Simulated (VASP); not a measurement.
# AlP (F-43m) in VASP: notebook, part 3 of 3

VASP 6.6.1.

### Step 5. EvGW0 quasiparticle levels, PBE

The input, POSCAR:

```
AlP
1.0
    0.0000000000      2.7255000000      2.7255000000
    2.7255000000      0.0000000000      2.7255000000
    2.7255000000      2.7255000000      0.0000000000
P Al
1 1
Direct
    0.7500000000      0.7500000000      0.7500000000
    0.0000000000      0.0000000000      0.0000000000
```

The input, INCAR.step1:

```
SYSTEM = AlP
ALGO = Fast ; EDIFF = 1E-8
ENCUT = 500 ; GGA = PE
ISMEAR = 0 ; KPAR = 4
LASPH = .True. ; LCHARG = .False.
LREAL = .False. ; LWAVE = .True.
NELM = 80 ; PREC = Accurate
SIGMA = 0.01
```

The input, INCAR.step2:

```
SYSTEM = AlP
ALGO = Exact ; EDIFF = 1E-8
ENCUT = 500 ; GGA = PE
ISMEAR = 0 ; ISTART = 1
KPAR = 4 ; LASPH = .True.
LCHARG = .False. ; LOPTICS = .True.
LREAL = .False. ; LWAVE = .True.
NBANDS = 264 ; NELM = 1
PREC = Accurate ; SIGMA = 0.01
```

The input, INCAR.step3:

```
SYSTEM = AlP
ALGO = EVGW0 ; EDIFF = 1E-8
ENCUT = 500 ; ENCUTGW = 200
GGA = PE ; ISMEAR = 0
ISTART = 1 ; KPAR = 4
LASPH = .True. ; LCHARG = .False.
LREAL = .False. ; LWAVE = .False.
NBANDS = 264 ; NBANDSGW = 12
NELMGW = 4 ; NOMEGA = 50
PREC = Accurate ; PRECFOCK = Fast
SIGMA = 0.01
```

The input, KPOINTS:

```
k-points
0
Gamma
  4 4 4
  0 0 0
```

Potentials or basis: VASP PAW PBE potentials, release 64 (P_GW, Al_GW).

Started as:

```sh
$ cat potpaw_PBE.64/P_GW/POTCAR potpaw_PBE.64/Al_GW/POTCAR > POTCAR
$ cp INCAR.step1 INCAR
$ mpirun -np 4 vasp_std > vasp.out
$ cp INCAR.step2 INCAR
$ mpirun -np 4 vasp_std > vasp.out
$ cp INCAR.step3 INCAR
$ mpirun -np 4 vasp_std > vasp.out
```

OUTCAR:

```text
SYSTEM = AlP
   EDIFF = 1E-8
   ENCUT = 500
   ENCUTGW = 200
   GGA = PE
   ISMEAR = 0
   ISTART = 1
   LASPH = .True.
   LREAL = .False.
   NELMGW = 4
   PREC = Accurate
   PRECFOCK = Fast

 ion  position               nearest neighbor table
   1  0.750  0.750  0.750-   2 2.36   2 2.36   2 2.36   2 2.36
   2  0.000  0.000  0.000-   1 2.36   1 2.36   1 2.36   1 2.36

  LATTYP: Found a face centered cubic cell.
 ALAT       =     5.4510000000

  Lattice vectors:

 A1 = (   0.0000000000,   2.7255000000,   2.7255000000)
 A2 = (   2.7255000000,   0.0000000000,   2.7255000000)
 A3 = (   2.7255000000,   2.7255000000,   0.0000000000)

Analysis of symmetry for initial positions (statically):
[... 150 lines left out ...]
   ENCUTLF             =  -1.0    cutoff for local field effects
   NELMGW              =     4    number of iterations in solving QP/BSE equation
   NELMHF              =     1    number of iterations in the inner HF iteration
   NKREDLFX            =     1    NKREDLFY  =   1   NKREDLFZ  =   1
 non-spin polarized calculation
 Gauss-broadening in eV      SIGMA  =   0.01
  energy-cutoff  :      500.00
  volume of cell :       40.49
 maximum number of plane-waves:      1056
  NGX = 16; NGY = 16; NGZ = 16
   NGX = 13   NGY = 13   NGZ = 13
 maximum number of plane-waves:       268

 QP shifts <psi_nk| G(iteration)W_0 |psi_nk>: iteration 1
 for sc-GW calculations column KS-energies equals QP-energies in previous step
 and V_xc(KS)=  KS-energies - (<T + V_ion + V_H > + <T+V_H+V_ion>^1  + <V_x>^1)

 k-point   1 :       0.0000    0.0000    0.0000
  band No.  KS-energies  QP-energies   sigma(KS)   V_xc(KS)     V^pw_x(r,r')   Z            occupation Imag(sigma)

      1      -7.5965      -8.3018     -12.1284     -11.0782     -18.4236       0.6717       2.0000       1.2238
      2       3.9452       3.1550     -13.0163     -11.9767     -14.1745       0.7601       2.0000       0.0124
      3       3.9452       3.1550     -13.0163     -11.9767     -14.1745       0.7601       2.0000       0.0124
      4       3.9452       3.1550     -13.0163     -11.9767     -14.1745       0.7601       2.0000       0.0124
      5       7.2815       7.4708      -9.8985     -10.1450      -5.4558       0.7679       0.0000      -0.1172
      6       8.4861       8.7466      -9.3237      -9.6661      -4.8472       0.7607       0.0000      -0.1087
      7       8.4861       8.7466      -9.3237      -9.6661      -4.8472       0.7607       0.0000      -0.1087
      8       8.4861       8.7466      -9.3237      -9.6661      -4.8472       0.7607       0.0000      -0.1087
      9      12.7416      13.0506      -9.5328      -9.9467      -4.1673       0.7465       0.0000      -0.2029
     10      12.7416      13.0506      -9.5328      -9.9467      -4.1673       0.7465       0.0000      -0.2029
     11      14.2550      14.1819      -7.8891      -7.7919      -2.2792       0.7512       0.0000      -0.3527
     12      16.2098      16.1358      -8.1333      -8.0347      -2.0990       0.7508       0.0000      -0.5987
[... 490 lines left out ...]
      1      -6.0520      -6.0650     -13.0954       7.0245     -18.5714       0.6885       2.0000       0.7634
      2      -2.0385      -2.0487     -11.5210       9.4679     -14.6497       0.7005       2.0000       0.1555
      3      -0.3277      -0.3357     -11.4764      11.1377     -13.7235       0.7287       2.0000       0.0599
      4       0.0784       0.0708     -11.3188      11.3869     -13.3157       0.7353       2.0000       0.0455
      5       8.2943       8.2930      -9.4535      17.7462      -5.1104       0.7655       0.0000      -0.1090
      6      10.2366      10.2359     -10.2692      20.5049      -5.2121       0.7442       0.0000      -0.1504
      7      10.2170      10.2164      -9.2300      19.4462      -4.4947       0.7579       0.0000      -0.1300
      8      10.5213      10.5209      -9.0683      19.5891      -3.9024       0.7484       0.0000      -0.1740
      9      15.3789      15.3791      -9.8859      25.2651      -3.3683       0.7237       0.0000      -0.5040
     10      16.2327      16.2330     -10.7992      27.0324      -4.3042       0.7316       0.0000      -0.5294
     11      17.3688      17.3688      -9.7348      27.1036      -3.1883       0.7425       0.0000      -0.6675
     12      18.4761      18.4762     -10.4212      28.8975      -3.6452       0.7294       0.0000      -0.7327
```

OUTCAR.step1:

```text
SYSTEM = AlP
   EDIFF = 1E-8
   ENCUT = 500
   GGA = PE
   ISMEAR = 0
   LASPH = .True.
   LREAL = .False.
[... 291 lines left out ...]
      4.08825      4.08825      4.08825        -0.000000     -0.000000     -0.000000
      0.00000      0.00000      0.00000         0.000000      0.000000      0.000000
 -----------------------------------------------------------------------------------
    total drift:                                0.000000      0.000000      0.000000

  FREE ENERGIE OF THE ION-ELECTRON SYSTEM (eV)
  ---------------------------------------------------
  free  energy   TOTEN  =       -10.2737962553 eV

  energy  without entropy=      -10.2737962553  energy(sigma->0) =      -10.27379626
```

Run time: 3.6 min. Hardware: 4 MPI ranks of AMD EPYC 7R13 (Zen 3), shared host; peak memory 0.51 GiB.

Results:

```yaml
Band_gap_on_the_k_mesh_mean-field_level: 1.55 eV, indirect (least direct gap 3.34 eV)
Quasiparticle_gap: 2.51 eV
Least_direct_quasiparticle_gap: 4.49 eV
```

Quasiparticle gap after each update of the energies (eV): 2.35, 2.48, 2.50, 2.51

Caveat: the k mesh is coarse (spacing up to 0.50 Å⁻¹), so the values aren't converged; bands, screening cutoff and mesh are small and nothing is extrapolated, so the quasiparticle values aren't converged.

### Step 6. Band structure, HSE06

POSCAR is that of step 5.

The input, INCAR.step1:

```
ALGO = Normal
EDIFF = 1E-5
ENCUT = 520
GGA = PE
ISIF = 2
ISMEAR = 0
KPAR = 4
LASPH = T
LCHARG = F
LREAL = F
LWAVE = T
NELM = 60
PREC = Accurate
SIGMA = 0.02
```

The input, INCAR.step2:

```
ALGO = Normal
EDIFF = 1E-6
ENCUT = 520
GGA = PE
HFSCREEN = 0.2
ISIF = 2
ISMEAR = 0
ISTART = 1
KPAR = 4
LASPH = T
LCHARG = F
LHFCALC = T
LREAL = F
LWAVE = F
NELM = 60
PREC = Accurate
PRECFOCK = Fast
SIGMA = 0.02
```

The input, KPOINTS:

```
k-points
0
Gamma
  6 6 6
```

The input, KPOINTS_OPT:

```
path GXWKGLUWLK,UX
8
line-mode
reciprocal
 0.0000000000  0.0000000000  0.0000000000  G
 0.5000000000  0.0000000000  0.5000000000  X

 0.5000000000  0.0000000000  0.5000000000  X
 0.5000000000  0.2500000000  0.7500000000  W

 0.5000000000  0.2500000000  0.7500000000  W
 0.3750000000  0.3750000000  0.7500000000  K

 0.3750000000  0.3750000000  0.7500000000  K
 0.0000000000  0.0000000000  0.0000000000  G

 0.0000000000  0.0000000000  0.0000000000  G
 0.5000000000  0.5000000000  0.5000000000  L

 0.5000000000  0.5000000000  0.5000000000  L
 0.6250000000  0.2500000000  0.6250000000  U

 0.6250000000  0.2500000000  0.6250000000  U
 0.5000000000  0.2500000000  0.7500000000  W

 0.5000000000  0.2500000000  0.7500000000  W
 0.5000000000  0.5000000000  0.5000000000  L

 0.5000000000  0.5000000000  0.5000000000  L
 0.3750000000  0.3750000000  0.7500000000  K

 0.6250000000  0.2500000000  0.6250000000  U
 0.5000000000  0.0000000000  0.5000000000  X
```

Potentials or basis: VASP PAW PBE potentials, release 64 (P, Al).

Started as:

```sh
$ cat potpaw_PBE.64/P/POTCAR potpaw_PBE.64/Al/POTCAR > POTCAR
$ cp INCAR.step1 INCAR
$ mpirun -np 4 vasp_std > vasp.out
$ cp INCAR.step2 INCAR
$ mpirun -np 4 vasp_std > vasp.out
```

It took 3.5 min on 4 MPI ranks of Intel Xeon Platinum 8259CL at 2.50GHz (Skylake/Cascade Lake), shared host; peak memory 0.3 GiB.

It converged, with:

| Item | Value |
| --- | --- |
| Free energy | -12.0283 eV |
| Pressure | 1.0 GPa |
| Band gap on the k mesh | 2.28 eV, indirect (least direct gap 4.29 eV) |
| Band gap along the path | 2.28 eV, indirect (least direct gap 4.29 eV) |

Levels at the corners of the path, in eV from the valence-band top:
```csv
point,band 1,band 2,band 3,band 4,band 5,band 6,band 7,band 8
Γ,-12.81,0.00,0.00,0.00,4.29,5.52,5.52,5.52
X,-10.19,-5.89,-2.33,-2.33,2.28,3.25,12.55,12.55
X,-10.19,-5.89,-2.33,-2.33,2.28,3.25,12.55,12.55
W,-10.13,-5.45,-3.49,-3.07,5.18,7.09,7.12,7.49
W,-10.13,-5.45,-3.49,-3.07,5.18,7.09,7.12,7.49
K,-10.22,-5.57,-3.76,-1.92,3.20,6.08,9.72,10.01
K,-10.22,-5.57,-3.76,-1.92,3.20,6.08,9.72,10.01
Γ,-12.81,0.00,0.00,0.00,4.29,5.52,5.52,5.52
Γ,-12.81,0.00,0.00,0.00,4.29,5.52,5.52,5.52
L,-10.93,-6.14,-0.85,-0.85,3.69,5.77,5.77,9.34
L,-10.93,-6.14,-0.85,-0.85,3.69,5.77,5.77,9.34
U,-10.22,-5.57,-3.76,-1.92,3.20,6.08,9.72,10.02
U,-10.22,-5.57,-3.76,-1.92,3.20,6.08,9.72,10.01
W,-10.13,-5.45,-3.49,-3.07,5.18,7.09,7.12,7.49
W,-10.13,-5.45,-3.49,-3.07,5.18,7.09,7.12,7.49
L,-10.93,-6.14,-0.85,-0.85,3.69,5.77,5.77,9.34
L,-10.93,-6.14,-0.85,-0.85,3.69,5.77,5.77,9.34
K,-10.22,-5.57,-3.76,-1.92,3.20,6.08,9.72,10.02
U,-10.22,-5.57,-3.76,-1.92,3.20,6.08,9.72,10.01
X,-10.19,-5.89,-2.33,-2.33,2.28,3.25,12.55,12.56
```

Caveat: the PAW data sets were made with another functional, which shifts forces and pressure a little.

### Step 7. Overview

| task | level | potentials or basis | k mesh | cutoff (eV) | smearing | ladder | cutoff of the response function | frequency points | empty bands | GW scheme | mesh quality | gap on the mesh (eV) | pressure (GPa) |
| --- | --- | --- | --- | --- | --- | --- | --- | --- | --- | --- | --- | --- | --- |
| band structure | PBEsol | VASP PAW PBE potentials, release 64 (P, Al) | 8 × 8 × 8 | 520 | gaussian 0.02 eV | free | - | - | - | - | not flagged | 1.43 | 1.0 |
| G0W0 quasiparticle levels | PBE | VASP PAW PBE potentials, release 64 (P_GW, Al_GW) | 4 × 4 × 4 | 450 | gaussian 0.01 eV | - | 100 | 48 | 53 | G0W0 | coarse | - | - |
| evGW0 quasiparticle levels | PBE | VASP PAW PBE potentials, release 64 (P_GW, Al_GW) | 4 × 4 × 4 | 500 | gaussian 0.01 eV | gaps | 200 | 50 | 260 | evGW0 | coarse | - | - |
| band structure | HSE06 | VASP PAW PBE potentials, release 64 (P, Al) | 6 × 6 × 6 | 520 | gaussian 0.02 eV | gaps | - | - | - | - | not flagged | 2.28 | 1.0 |

Alike in all rows: no spin polarisation; cell as given.

Caveats: some runs use coarse meshes; the PAW data sets were made with another functional, which shifts forces and pressure a little (some runs); bands, screening cutoff and mesh are small and nothing is extrapolated, so the quasiparticle values aren't converged (some runs).

Absolute energies hang on the potentials; compare differences alone.

### Step 8. Comparison with measurements

Step 3. A measured gap of AlP is 2.505 eV (indirect; 4.2 K; a printed reference work, data compilation); the calculated 1.43 eV misses it by -1.08 eV. The value is that of PBEsol, without temperature or zero-point motion. Semilocal functionals fall short of measured gaps as a rule.

Step 6. Measured gap of AlP: 2.505 eV (indirect; 4.2 K; a printed reference work, data compilation). This calculation gives 2.28 eV (-0.23 eV). The value is that of HSE06, without temperature or zero-point motion.
